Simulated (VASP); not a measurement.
Here is a VASP 6.6.1 calculation.

INCAR

```
SYSTEM = CsI
ALGO     = Normal         ! electronic algorithm
EDIFF    = 1E-6           ! SCF threshold, eV
ENCUT    = 520            ! plane-wave cutoff, eV
GGA      = PS             ! functional
ISIF     = 2              ! what is computed and relaxed
ISMEAR   = 0              ! smearing method
ISPIN    = 2              ! spin polarisation
LASPH    = .True.         ! aspherical terms in the spheres
LCHARG   = .False.        ! write CHGCAR
LORBIT   = 11             ! projections on sites
LREAL    = .False.        ! projectors in reciprocal space
LWAVE    = .False.        ! write WAVECAR
MAGMOM   = 0.5 0.5        ! initial moments
NBANDS   = 19             ! bands
NELM     = 150            ! most SCF steps
PREC     = Accurate       ! precision mode
SIGMA    = 0.05           ! smearing width, eV
```

KPOINTS

```
k-points
0
Gamma
  1 1 18
  0 0 0
```

Contents of POSCAR:

```
CsI
1.0
   12.1000000000      0.0000000000      0.0000000000
    0.0000000000      9.3000000000      0.0000000000
    0.0000000000      0.0000000000      3.6431305112
Cs I
1 1
Direct
    0.3721808257      0.5000000000      0.0000000000
    0.6278191743      0.5000000000      0.5000000000
```

Potentials or basis: VASP PAW PBE potentials, release 64 (Cs_sv, I).

Run with:

```console
$ cat potpaw_PBE.64/Cs_sv/POTCAR potpaw_PBE.64/I/POTCAR > POTCAR
$ mpirun -np 1 vasp_std > vasp.out
```

**Question.** Estimate the largest force.

**Answer.** 0.702 eV/Å.

**Question.** What does it give for the net moment?

**Answer.** 0.01 μB per cell.

**Question.** Predict the band gap on the k mesh.

**Answer.** 0.06 eV, indirect (least direct gap 0.09 eV).

Forces in eV/Å, atoms in the order of the input:
```
Cs   0.702  0.000  0.000
I   -0.702  0.000  0.000
```

Caveat: the PAW data sets were made with another functional, which shifts forces and pressure a little; spin-orbit coupling is left out, which moves the levels of the heavy elements. Expect the measured gap to be larger: semilocal functionals such as PBEsol lack the derivative discontinuity.

Cost: the PBEsol single point behind this (2 atoms in its input) took 3.9 min on one MPI rank of Intel Xeon Platinum 8488C (Sapphire Rapids). The host was shared with other jobs.
